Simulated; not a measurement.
HgSe:

```
CELL_PARAMETERS angstrom
0.00000 2.90461 2.90461
2.90461 0.00000 2.90461
2.90461 2.90461 0.00000
ATOMIC_POSITIONS crystal
Hg 0.00000 0.00000 0.00000
Se 0.50000 0.50000 0.50000
```

Measurements of this composition are mostly on another form, of space group No. 216.

- Program: an electronic-structure code
- Task: relaxation of cell and atoms
- Functional: PBE
- Dispersion: D4
- Potentials or basis: built-in PAW
- Cutoff: 420 eV (not typed: the program's choice for these potentials)
- k mesh: 8 × 8 × 8
- Occupations: fermi-dirac, width 0.05 eV
- Spin: no spin polarisation

At the start: volume 24.51 Å³/atom.

Where does the relaxation end?

It ends after 5 steps and the volume is 23.30 Å³/atom (-4.9 %); space group Fm-3m (No. 225, to 0.05 Å).

The path:
| step | energy change (eV) | largest force (eV/Å) | volume (Å³) |
| --- | --- | --- | --- |
| 1 | 0.0000 | 0.0000 | 49.01 |
| 2 | -0.0154 | 0.0000 | 45.21 |
| 3 | -0.0240 | 0.0000 | 46.74 |
| 4 | -0.0241 | 0.0000 | 46.60 |
| 5 | -0.0236 | 0.0000 | 46.60 |

Final structure:
```cif
data_structure
_symmetry_space_group_name_H-M 'P 1'
_symmetry_Int_Tables_number 1
_cell_length_a 4.0392
_cell_length_b 4.0392
_cell_length_c 4.0392
_cell_angle_alpha 60.000
_cell_angle_beta 60.000
_cell_angle_gamma 60.000
_cell_volume 46.60
loop_
_atom_site_label
_atom_site_type_symbol
_atom_site_fract_x
_atom_site_fract_y
_atom_site_fract_z
_atom_site_occupancy
Hg1 Hg 0.00000 0.00000 0.00000 1
Se1 Se 0.50000 0.50000 0.50000 1
```

Caveat: the plane-wave basis is chosen anew once the cell has moved, so the energies of steps on either side of that aren't comparable; pairwise dispersion overbinds metals, which lowers pressure and volume.

The PBE+D4 cell relaxation behind this (2 atoms in its input) took 5.7 s of wall time on 2 threads of Arm Neoverse V1, with a peak memory of 0.34 GiB. Launch command: `dft run input.yaml --threads 2 --pin off --max-ram 5632MiB --backend cpu --events-out ev --progress --plain --runs-dir out`. The host was shared, so the time is rough. The program was a development build.
